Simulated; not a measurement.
Structure relaxation of P4S3

Computed with DFT PBE, scalar-relativistic, plane waves, PAW. Cutoff 420 eV, Γ-centred k mesh, Gaussian smearing, no spin polarisation in the final step.

The start is a database structure of P4S3, space group Pnma (No. 62).

```xyz
28
Lattice="11.1108 0.0000 0.0000 0.0000 9.9330 0.0000 0.0000 0.0000 6.8276" Properties=species:S:1:pos:R:3 pbc="T T T"
P    10.2487    8.5700    5.1670
P     6.4175    1.3630    1.7532
P     0.8621    3.6035    1.6606
P     4.6933    6.3295    5.0744
P     7.6809    2.4833    5.7699
P     8.9853    7.4498    2.3561
P     3.4299    7.4498    1.0577
P     2.1255    2.4833    4.4715
P     4.8582    2.4833    0.6128
P     0.6972    7.4498    4.0266
P     6.2526    7.4498    6.2148
P    10.4136    2.4833    2.8010
P     0.8621    1.3630    1.6606
P     4.6933    8.5700    5.0744
P     6.4175    3.6035    1.7532
P    10.2487    6.3295    5.1670
S     3.2678    9.0554    6.5299
S     2.2876    4.0889    3.1161
S     7.8430    0.8776    0.2976
S     8.8232    9.0554    3.7114
S     2.2876    0.8776    3.1161
S     3.2678    5.8441    6.5299
S     8.8232    5.8441    3.7114
S     7.8430    4.0889    0.2976
S     0.0434    2.4833    4.7602
S     5.5120    7.4498    1.3464
S    11.0674    7.4498    2.0674
S     5.5988    2.4833    5.4812
```

Steps on the 2×4×4 mesh (28 atoms). 8 of 18 steps are shown, and the free energy counts from the last. Trial steps that were taken back and renewals of the plane-wave basis can be among the rows.

| step | ΔF (meV/atom) | V (Å³/atom) | P (GPa) | largest force component (eV/Å) |
| --- | --- | --- | --- | --- |
| 1 | 13.9 | 26.91 | 1.90 | 0.380 |
| 3 | 2.8 | 31.39 | 0.17 | 0.133 |
| 4 | 2.4 | 32.18 | -0.02 | 0.038 |
| 6 | 3.7 | 32.16 | 0.22 | 0.316 |
| 7 | 2.3 | 32.21 | 0.00 | 0.007 |
| 12 | 0.6 | 32.71 | 0.08 | 0.012 |
| 13 | 0.3 | 34.26 | 0.06 | 0.038 |
| 18 | 0.0 | 34.86 | 0.01 | 0.003 |

A final relaxation ran on a 2×2×4 mesh. The relaxed crystal, Pnma (No. 62):

```cif
data_structure
_symmetry_space_group_name_H-M 'Pnma'
_symmetry_Int_Tables_number 62
_cell_length_a 11.8557
_cell_length_b 11.0924
_cell_length_c 7.4229
_cell_angle_alpha 90.000
_cell_angle_beta 90.000
_cell_angle_gamma 90.000
_cell_volume 976.17
loop_
_atom_site_label
_atom_site_type_symbol
_atom_site_symmetry_multiplicity
_atom_site_Wyckoff_symbol
_atom_site_fract_x
_atom_site_fract_y
_atom_site_fract_z
_atom_site_occupancy
P1 P 8 d 0.94197 0.85198 0.73441 1
P2 P 4 c 0.65923 0.25000 0.84788 1
P3 P 4 c 0.42247 0.25000 0.08457 1
S1 S 8 d 0.32464 0.89600 0.96851 1
S2 S 4 c 0.98109 0.25000 0.68353 1
```

```
Volume per atom          : 34.9 Å³
Density                  : 1.5 g/cm³
Energy over the elements : -0.166 eV/atom
Gap on the 2×2×4 mesh    : 2.91 eV
```

Formation energies are uncorrected and refer to the elements' standard structures at the same level.

The final run used a 2×2×4 mesh on its 28-atom cell and 0.02 eV smearing. No dispersion correction is applied, so the spacing between layers, chains or molecules is poorly fixed, and with it the volume and density.

A structure relaxed within its symmetry needn't be a true minimum.

Cost: 3 runs of about 28 core-minutes in all, on Intel Xeon 6975P-C (Granite Rapids) (shared hosts).